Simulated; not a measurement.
**Defect calculation, host AlGaN₂**

The calculation used DFT PBE, scalar-relativistic, plane waves, PAW. Run with 420 eV cutoff, 5×5×5 k-mesh, Gaussian smearing of 0.01 eV, collinear spin.

Host crystal, relaxed:

```cif
data_structure
_symmetry_space_group_name_H-M 'P 1'
_symmetry_Int_Tables_number 1
_cell_length_a 3.1683
_cell_length_b 3.1683
_cell_length_c 4.4631
_cell_angle_alpha 90.000
_cell_angle_beta 90.000
_cell_angle_gamma 90.000
_cell_volume 44.80
loop_
_atom_site_label
_atom_site_type_symbol
_atom_site_fract_x
_atom_site_fract_y
_atom_site_fract_z
_atom_site_occupancy
Al1 Al 0.50000 0.50000 0.50000 1
Ga1 Ga 0.00000 0.00000 0.00000 1
N1 N 0.50000 0.00000 0.73827 1
N2 N 0.00000 0.50000 0.26173 1
```

Supercell of 16 atoms, rows in host cell vectors: 1 1 -1; -1 1 1; 1 -1 1. Atoms relax at the host's cell, keeping the symmetry that the supercell leaves at the site. The cell is small, so energies carry finite-size errors of tenths of an eV. The host's Kohn–Sham gap is 2.65 eV. Atoms are taken from and returned to the elements' standard states. Charged cells are corrected for image charges with the computed static dielectric tensor (mean 9.6) and aligned with the host's potential at far atoms (alignment terms reach 0.17 eV; the program doubts the alignment in some charges, where it is up to 0.17 eV). No band-filling term is added, and the Fermi level counts from the host's valence band top.

The defect is a foreign atom on a Ga site at (0.000, 0.000, 0.000) of the host cell.

| charge | E_f at the valence band top (eV) | over the neutral state (eV) | moment (μB) | largest move (Å) | atoms near the site |
| --- | --- | --- | --- | --- | --- |
| +1 | -0.21 | -1.64 | 2.00 | 0.06 | 4 N at 1.91 Å |
| 0 | 1.43 | 0.00 | 3.00 | 0.03 | 4 N at 1.96 Å |
| -1 | 4.46 | 3.03 | 3.98 | 0.05 | 4 N at 2.01 Å |

Among the charges computed the stable one is +1 at the valence band top, changing to 0 at 1.64 eV. In charge -1 the extra carrier would gain by moving to a band edge of the host, so it isn't bound in the gap. In charge -1 the cell has partly filled bands: a level of the defect may be part filled, the carrier may sit in the host's bands, or levels may cross between the k points, so transitions that involve it are doubtful.

Q: Which element is it? Judge by the nearest distance in charge 0 and covalent radii.
A. Ba
B. Cr
C. Y
D. H
E. Sc

A: B. The nearest neighbour is N at 1.96 Å, and the summed covalent radii with N are 2.86 Å for Ba, 2.10 Å for Cr, 1.02 Å for H, 2.41 Å for Sc, 2.61 Å for Y, so Cr fits best. Bonds can miss such sums by a tenth of an ångström or more.

Cost: 8 of the runs behind this needed 1.9 to 48 s of wall time each (median 22 s), on 1 to 4 threads of Intel Xeon 6975P-C (Granite Rapids), where recorded. For example: PBE single point, 4.4 s on 4 threads; PBE relaxation (3 runs), 39 to 48 s each on 4 threads. Launch command of the longest: `dft run input.yaml --threads 4 --pin off --max-ram 8192MiB --backend cpu --events-out ev --progress --plain --runs-dir out`. This isn't a like-for-like benchmark. Some machines were shared with other jobs. The program was a development build.
